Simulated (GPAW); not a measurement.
# RuN2 (Pnnm) in GPAW: equation of state with LDA

Aim: the equation of state of RuN2 with LDA.

Program: GPAW 26.7.0. These are calculated values, not measurements. Logs are shortened: lines on timing, memory, paths and dates and some standing lists are left out, and cuts for length are marked. The log counts tension as positive stress, the text compression.

### 1 Starting point

Symmetry: Pnnm, No. 58, orthorhombic system. Conventional cell: a = 4.113 Å, b = 4.931 Å, c = 2.717 Å, α = 90.00°, β = 90.00°, γ = 90.00°. Ru (site symmetry 2/m) is surrounded by 6 N at 2.08 to 2.12 Å. N (site symmetry m) is surrounded by 1 N at 1.34 Å.

The cell comes from a database or a generator and needn't be the stable form of this composition.

### 2 Equation of state, LDA

Contents of run.py:

```python
from ase import Atoms
from ase.eos import EquationOfState
from ase.io import Trajectory
from ase.units import GPa
from gpaw import GPAW, PW

atoms = Atoms(['Ru', 'Ru', 'N', 'N', 'N', 'N'],
              cell=[[4.113222, 0.0, 0.0],
                    [0.0, 4.931301, 0.0],
                    [0.0, 0.0, 2.717092]],
              scaled_positions=[[0.5, 0.5, 0.5],
                                [0.0, 0.0, 0.0],
                                [0.879393, 0.591157, 0.0],
                                [0.620607, 0.091157, 0.5],
                                [0.120607, 0.408843, 0.0],
                                [0.379393, 0.908843, 0.5]],
              pbc=True)

traj = Trajectory('eos.traj', 'w')
volumes, energies = [], []
for x in [0.94, 0.96, 0.98, 1.0, 1.02, 1.04, 1.06]:
    a = atoms.copy()
    a.set_cell(atoms.cell * x**(1 / 3), scale_atoms=True)
    calc = GPAW(mode=PW(800),
                xc='LDA',
                kpts={'size': (4, 4, 7), 'gamma': True},
                occupations={'name': 'fermi-dirac', 'width': 0.05},
                nbands=46,
                convergence={'density': 1e-05, 'energy': 1e-05},
                maxiter=150,
                txt=f'eos-{x:.2f}.txt')
    a.calc = calc
    energies.append(a.get_potential_energy(force_consistent=True))
    volumes.append(a.get_volume())
    p = -a.get_stress()[:3].mean() / GPa
    calc.write(f'eos-{x:.2f}.gpw')
    traj.write(a)
    print(f'{x:.2f} {volumes[-1]:10.4f} A^3 {energies[-1]:14.6f} eV {p:9.3f} GPa', flush=True)

v0, e0, B = EquationOfState(volumes, energies, eos='birchmurnaghan').fit()
print(f'V0 = {v0:.4f} A^3, E0 = {e0:.6f} eV, B0 = {B / GPa:.2f} GPa')
```

Potentials or basis: the program's PAW data sets (release 1.2.1) made for this functional, pw.

On the command line:

```
$ OMP_NUM_THREADS=1 python run.py
```

The program printed:

```text
__  _  _
 | _ |_)|_||  |
 |__||  | ||/\| - 26.7.0

Input parameters:
  mode=PW(ecut=800.0),
  convergence={'density': 1e-05, 'energy': 1e-05},
  kpts=MonkhorstPack(size=(4, 4, 7), gamma=True),
  maxiter=150,
  nbands=46,
  occupations=Occupations(name='fermi-dirac', width=0.05),
  xc=XC(name='LDA')

Diagonalizing LCAO Hamiltonian
Converting LCAO to pw mode
    .---------.
   /|         |
  / |   N     |
 *  .--Ru-----.
 | /   N    N/
 |/N        /
 Ru--------*

Atoms  # Å, Bohr magnetons
|   | symbol |        x |        y |        z |    initial magnetic moments |
|---|--------|----------|----------|----------|-----------------------------|
| 0 |     Ru | 2.014628 | 2.415317 | 1.330813 | ( 0.0000,  0.0000,  0.0000) |
| 1 |     Ru | 0.000000 | 0.000000 | 0.000000 | ( 0.0000,  0.0000,  0.0000) |
| 2 |      N | 3.543299 | 2.855663 | 0.000000 | ( 0.0000,  0.0000,  0.0000) |
| 3 |      N | 2.500584 | 0.440346 | 1.330813 | ( 0.0000,  0.0000,  0.0000) |
| 4 |      N | 0.485956 | 1.974971 | 0.000000 | ( 0.0000,  0.0000,  0.0000) |
| 5 |      N | 1.528671 | 4.390288 | 1.330813 | ( 0.0000,  0.0000,  0.0000) |

Unit cell  # Å
| periodic |        x |        y |        z |  lengths |    angles |
|----------|----------|----------|----------|----------|-----------|
|      yes | 4.029255 | 0.000000 | 0.000000 | 4.029255 | 90.000000 |
|      yes | 0.000000 | 4.830634 | 0.000000 | 4.830634 | 90.000000 |
|      yes | 0.000000 | 0.000000 | 2.661626 | 2.661626 | 90.000000 |

Number of symmetries: 4
Symmetry operations  # r_c * U_cc + t_c -> r_c
|   | kind |            matrix            |
|---|------|------------------------------|
| 0 |  E   |  1, 0, 0,  0, 1, 0,  0, 0, 1 |
| 1 |  σ   |  1, 0, 0,  0, 1, 0,  0, 0,-1 |
| 2 |  C2  | -1, 0, 0,  0,-1, 0,  0, 0, 1 |
| 3 |  i   | -1, 0, 0,  0,-1, 0,  0, 0,-1 |

BZ-sampling:
  Number of BZ points: 112
  Number of IBZ points: 40

  Monkhorst-Pack size: [4, 4, 7]
  Monkhorst-Pack shift: [0.125, 0.125, 0.0]

K-points  # in reciprocal-cell coordinates
|     |                                coordinates |     weight |
|-----|--------------------------------------------|------------|
|   0 | (  0.00000000,   0.00000000,   0.00000000) | 0.00892857 |
|   1 | (  0.00000000,   0.00000000,   0.14285714) | 0.01785714 |
|   2 | (  0.00000000,   0.00000000,   0.28571429) | 0.01785714 |
|   3 | (  0.00000000,   0.00000000,   0.42857143) | 0.01785714 |
|   4 | (  0.00000000,   0.25000000,   0.00000000) | 0.01785714 |
|   5 | (  0.00000000,   0.25000000,   0.14285714) | 0.03571429 |
|   6 | (  0.00000000,   0.25000000,   0.28571429) | 0.03571429 |
|   7 | (  0.00000000,   0.25000000,   0.42857143) | 0.03571429 |
|   8 | (  0.00000000,   0.50000000,   0.00000000) | 0.00892857 |
|   9 | (  0.00000000,   0.50000000,   0.14285714) | 0.01785714 |
| ... |                                            |            |
|  39 | (  0.50000000,   0.50000000,   0.42857143) | 0.01785714 |

Plane wave coefficients: 2686
Cutoff: 800.0 eV

Spin-components: 1 (collinear spins)
Bands:           46
Projectors:      32
Spin-degeneracy: 2
Datatype:        complex128

Parallelization:
  kpt:    1
  domain: 1
  band:   1

Density:
  Valence electrons: 52.0
  Components: 1
  Grid points: [27 32 18]
  Charge: 0.0  # |e|

Potential:
  Grid points: [27 32 18]

species:
  Ru:
    name:    Ruthenium
    Z:       44.0
    valence: 16
    core:    28
    charge:  0.0  # [|e|]
    compensation charges:
      type: gauss
      rc: 0.39  # [Å]
      lmax: 2
    cutoffs:
      filter: 2.16  # [Å]
      core: 1.30  # [Å]
    projectors
    | kind |    occ | energy [eV] | rcut [Å] |
    |------|--------|-------------|----------|
    |   4s |  2.000 |     -76.385 |    1.281 |
    |   5s |  1.000 |      -4.507 |    1.281 |
    |   4p |  6.000 |     -46.536 |    1.286 |
    |   5p |  0.000 |      -1.033 |    1.286 |
    |   4d |  7.000 |      -5.402 |    1.254 |
    |    d |        |      21.810 |    1.254 |

    Using partial waves for Ru as LCAO basis

  N:
    name:    Nitrogen
    Z:       7.0
    valence: 5
    core:    2
    charge:  0.0  # [|e|]
    compensation charges:
      type: gauss
      rc: 0.18  # [Å]
      lmax: 2
    cutoffs:
      filter: 1.11  # [Å]
      core: 0.96  # [Å]
    projectors
    | kind |    occ | energy [eV] | rcut [Å] |
    |------|--------|-------------|----------|
    |   2s |  2.000 |     -18.420 |    0.603 |
    |   2p |  3.000 |      -7.237 |    0.529 |
    |    s |        |       8.791 |    0.603 |
    |    p |        |      19.974 |    0.529 |
    |    d |        |       0.000 |    0.577 |

    Using partial waves for N as LCAO basis

Reference energy: -252130.327685  # eV

eigensolver:
  PPCG
  Converge bands: occupied
  niter=2

density mixing:
  MSR1-Mixer
  Pratt-step length: 0.05
  Maximum mixing coefficient: 0.75
  Old densities: 10
  SVD Regularization: 0.005
  Good broyden scale: 1.0
  Trust region scale: 1.0
  Backstep threshold: 4.0
  History deletion threshold: 6.0
  Fourier metric: weight=20.0, sigma=0.015

occupation numbers:
  Fermi-Dirac:
    width: 0.0500  # eV

poisson solver:
  ecut: 6400.0  # eV

xc functional:
  name: None

convergence criteria:
[... 6 lines left out ...]
|iter     | |      energy | eigst |  dens |
|---------|-|-------------|-------|-------|
|iter:   1| |  -64.375611 | +0.56 |       |
|iter:   2| |  -61.771189 | -1.56 | -0.88 |
|iter:   3| |  -58.565698 | -1.27 | -0.98 |
|iter:   4| |  -58.076942 | -2.32 | -1.39 |
|iter:   5| |  -58.005026 | -2.81 | -1.70 |
|iter:   6| |  -57.999346 | -3.64 | -2.11 |
|iter:   7| |  -57.982150 | -4.22 | -2.17 |
|iter:   8| |  -57.981705 | -4.95 | -2.77 |
|iter:   9| |  -57.981555 | -5.63 | -3.27 |
|iter:  10| |  -57.981550c| -7.03 | -3.75 |
|iter:  11| |  -57.981551c| -7.73c| -4.18 |
|iter:  12| |  -57.981552c| -7.74c| -4.78 |
|iter:  13| |  -57.981552c| -8.88c| -5.64c|

Converged in 13 steps
Energy contributions relative to reference atoms: (reference = -252130.327685)

Energy contributions:
  Kinetic:          42.481606
  Coulomb:         -46.232750
  Zero:             -0.551366
  External:          0.000000
  Xc:              -53.669295
  Entropy:          -0.019492
  Spinorbit:         0.000000
  ----------------------------
  Free energy:     -57.991298
  Extrapolated:    -57.981552

dipole moment: (-14.129103, -16.939241, -22.537254)  # |e|*Ang

Fermi level: 11.426
Eigenvalues  # (at kpt = [0.000, 0.000, 0.000])
| band index |      eig [eV] | occ [0-2] |
|------------|---------------|-----------|
|          0 |       -61.161 |     2.000 |
|        ... |               |           |
|         19 |         7.953 |     2.000 |
|         20 |         8.506 |     2.000 |
|         21 |         8.564 |     2.000 |
|         22 |         9.002 |     2.000 |
|         23 |         9.588 |     2.000 |
|         24 |        10.232 |     2.000 |
[... 8 lines left out ...]
|         33 |        20.191 |     0.000 |
|         34 |        20.290 |     0.000 |
|        ... |               |           |
|         45 |        33.537 |     0.000 |

No gap
No difference between direct/indirect transitions

Stress tensor  # eV/Ang^3
|         x |         y |        z |
|-----------|-----------|----------|
|  0.003250 | -0.000000 | 0.000000 |
| -0.000000 |  0.013959 | 0.000000 |
|  0.000000 |  0.000000 | 0.024602 |

# Writing to eos-0.94.gpw (mode='')
```

eos-0.96.txt:

```text
SCF iterations
|iter     | |      energy | eigst |  dens |
|---------|-|-------------|-------|-------|
|iter:   1| |  -64.292491 | +0.54 |       |
|iter:   2| |  -61.654205 | -1.57 | -0.88 |
|iter:   3| |  -58.501708 | -1.28 | -0.98 |
[... 37 lines left out ...]
|         22 |         8.702 |     2.000 |
|         23 |         9.263 |     2.000 |
|         24 |         9.891 |     2.000 |
[... 8 lines left out ...]
|         33 |        19.599 |     0.000 |
|         34 |        19.771 |     0.000 |
|        ... |               |           |
|         45 |        33.861 |     0.000 |

No gap
No difference between direct/indirect transitions

Stress tensor  # eV/Ang^3
|         x |         y |        z |
|-----------|-----------|----------|
|  0.056195 | -0.000000 | 0.000000 |
| -0.000000 |  0.063898 | 0.000000 |
|  0.000000 |  0.000000 | 0.059910 |

# Writing to eos-0.96.gpw (mode='')
```

Run time: 12 min. Hardware: 1 thread of Arm Neoverse V2, shared host; peak memory 0.49 GiB.

Results:

```yaml
Equilibrium_volume: "8.61 Å³/atom (rough: see the caveat)"
Bulk_modulus_at_fixed_shape_and_positions: 375 GPa (rough)
```

Energy against volume, from the lowest point:
```csv
volume (Å³/atom),energy (meV/atom)
8.634,0.00
8.818,5.64
9.002,19.34
9.185,40.15
9.369,67.18
9.553,99.94
9.736,137.60
```

Caveat: the k mesh is coarse (spacing up to 0.38 Å⁻¹), so the values aren't converged; the minimum lies near or beyond the end of the volumes run; the cell was scaled at fixed shape and fractional positions, which overstates the stiffness of a crystal with free parameters, most of all of layers and chains.
